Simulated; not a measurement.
ZrSe2: the effect of functional

The system is ZrSe2.

```
Zr Se
1.0
     3.72047    0.00000    0.00000
    -1.86023    3.22202    0.00000
     0.00000    0.00000    6.06560
Zr Se
1 2
Cartesian
  0.0000 0.0000 0.0000
  1.8602 1.0740 4.5492
  0.0000 2.1480 1.5164
```

The cell isn't the ideal one: volume scaled by 0.94.

Alike in all runs:

```yaml
Program: an electronic-structure code
Task: single point
Potentials_or_basis: all-electron LAPW, scalar-relativistic
Basis_error_allowed: 0.002 eV/atom
k_mesh: 8 × 8 × 5
Occupations: fermi-dirac, width 0.05 eV
Spin: no spin polarisation
```

| functional | cutoff | gap on the mesh (eV) | pressure (GPa) | largest force (eV/Å) |
| --- | --- | --- | --- | --- |
| LDA | 226 eV (chosen from the basis error) | 0.26 | 2.0 | 0.63 |
| PBEsol | 227 eV (chosen from the basis error) | 0.29 | 4.2 | 0.81 |
| r2SCAN | 227 eV (chosen from the basis error) | ? | ? | ? |

Question: What does the run with functional r2SCAN give?

Answer: gap on the mesh 0.63 eV; pressure 7.5 GPa; largest force 0.90 eV/Å.

Caveats: an odd mesh through Γ misses points on the zone boundary, where band edges often lie; this functional lacks dispersion, which binds the layers, so the pressure and a relaxed spacing across them are unreliable (some runs).

The runs don't all hold the same shells in valence.

Wall-clock times with 3 atoms in the input: LDA single point, 16 s; PBEsol single point, 16 s; r2SCAN single point, 19 s. They ran on 2 threads of Intel Xeon Platinum 8375C (Ice Lake). Each time covers all that its run computed. The hosts were shared, so the times are rough. The program was a development build.
